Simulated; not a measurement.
# MgCu4Sn: how well frozen cores do

Does the method matter for MgCu4Sn? The same cell, functional and mesh are run with all-electron LAPW, PAW with frozen cores and datasets made for this crystal.

The COD entry's cell or inner coordinates are ideal or old and differ from later refinements, so a difference from it is no clean test against experiment.

Computed with an electronic-structure code (DFT PBE, scalar-relativistic, unless a step's input says otherwise).

## (1) Starting point

The structure is cubic, space group F-43m (No. 216). Conventional cell: a = 7.042 Å, b = 7.042 Å, c = 7.042 Å, α = 90.00°, β = 90.00°, γ = 90.00°. Mg (site symmetry -43m) is surrounded by 12 Cu at 2.92 Å and 4 Sn at 3.05 Å. Around Cu (site symmetry 3m) lie 6 Cu at 2.49 Å. Sn (site symmetry -43m) is surrounded by 12 Cu at 2.92 Å and 4 Mg at 3.05 Å.

Coordinates:

```cif
data_structure
_symmetry_space_group_name_H-M 'P 1'
_symmetry_Int_Tables_number 1
_cell_length_a 4.9794
_cell_length_b 4.9794
_cell_length_c 4.9794
_cell_angle_alpha 60.000
_cell_angle_beta 60.000
_cell_angle_gamma 60.000
_cell_volume 87.30
loop_
_atom_site_label
_atom_site_type_symbol
_atom_site_fract_x
_atom_site_fract_y
_atom_site_fract_z
_atom_site_occupancy
Mg1 Mg 0.75000 0.75000 0.75000 1
Cu1 Cu 0.37500 0.87500 0.37500 1
Cu2 Cu 0.37500 0.37500 0.87500 1
Cu3 Cu 0.37500 0.37500 0.37500 1
Cu4 Cu 0.87500 0.37500 0.37500 1
Sn1 Sn 0.00000 0.00000 0.00000 1
```

Structure: COD 1525035, as refined from experiment and not relaxed.

Atoms are numbered in the order of the input: Mg1, Cu2, Cu3, Cu4, Cu5, Sn6.

## (2) All-electron LAPW

Input file input.yaml:

```yaml
crystal:
  lattice:
    - [0.0, 3.521, 3.521]
    - [3.521, 0.0, 3.521]
    - [3.521, 3.521, 0.0]
  atoms:
    - { symbol: Mg, position: [0.75, 0.75, 0.75] }
    - { symbol: Cu, position: [0.375, 0.875, 0.375] }
    - { symbol: Cu, position: [0.375, 0.375, 0.875] }
    - { symbol: Cu, position: [0.375, 0.375, 0.375] }
    - { symbol: Cu, position: [0.875, 0.375, 0.375] }
    - { symbol: Sn, position: [0.0, 0.0, 0.0] }
kpoints:
  mp_grid: { grid: [9, 9, 9] }
  band_path:
    path:
      - [0.0, 0.0, 0.0]
      - [-0.5, -0.5, 0.0]
      - [-0.375, -0.375, 0.25]
      - [-0.375, 0.0, 0.375]
      - [0.0, 0.0, 0.0]
      - [0.0, 0.0, 0.5]
      - [-0.5, -0.25, 0.25]
      - [-0.5, -0.5, 0.0]
    npoints: 8
scf:
  occupations: { method: fermi_dirac, width: 0.08 }
hamiltonian:
  xc: pbe
  pseudopotentials: { kind: all_electron, lapw: { basis_error: 0.001 } }
output:
  forces: true
  stress: true
  eigenvalues: true
  fatbands: true
  populations: true
  dos: { projected: true, de: 0.2, e_range: [-14, 8] }
```

## (3) PAW with frozen cores

Edit input.yaml of step 2 so:

```diff
@@ -29,3 +29,3 @@
   xc: pbe
-  pseudopotentials: { kind: all_electron, lapw: { basis_error: 0.001 } }
+  pseudopotentials: { kind: paw }
 output:
@@ -34,4 +34,5 @@
   eigenvalues: true
-  fatbands: true
+  efg: { contact_densities: true }
   populations: true
+  bader: true
   dos: { projected: true, de: 0.2, e_range: [-14, 8] }
```

## (4) Datasets made for this crystal

Edit input.yaml of step 3 so:

```diff
@@ -29,3 +29,3 @@
   xc: pbe
-  pseudopotentials: { kind: paw }
+  pseudopotentials: { kind: all_electron, datasets: crystal }
 output:
@@ -35,4 +35 @@
   efg: { contact_densities: true }
-  populations: true
-  bader: true
-  dos: { projected: true, de: 0.2, e_range: [-14, 8] }
```

(Steps that only read results are left out.)

Before running it: what results should come out? Wanted: pressure; gap; largest force; Bader charges.

**Answer**, as computed:

```
           quantity                                               value
           pressure      LAPW 1.87, PAW 1.89, crystal datasets 1.87 GPa
         gap (LAPW)                                                none
      largest force  LAPW 0.133, PAW 0.132, crystal datasets 0.133 eV/Å
Bader charges (PAW)                   Mg1 +1.56, Cu2 -0.36, Sn6 -0.13 e
```

What this shows: At this geometry the cell is under compression of 1.9 GPa, so it would expand if let go. Bands cross the Fermi level: the crystal is a metal at this level. Sn 5p carries the largest share, 38 %, of the projected states within 0.3 eV of the Fermi level. The projection holds only the free atom's occupied shells (Mg 3s, Cu 4s, Cu 3d, Sn 5s, Sn 5p in this range). The field gradient at Cu2, the largest by crystal datasets, is -6.00 by PAW and -6.03 by crystal datasets (10²¹ V/m²), within 5 %. No spin–orbit coupling: at heavy atoms the gradients can be off by tens of per cent for that reason. In pressure, PAW differs from LAPW by +0.02 GPa. The forces differ by at most 1 meV/Å in a component, on a largest force of 0.133 eV/Å. LAPW took about 3 times as long as PAW (98 s against 31 s, on a shared host and with the outputs that each input asks for).
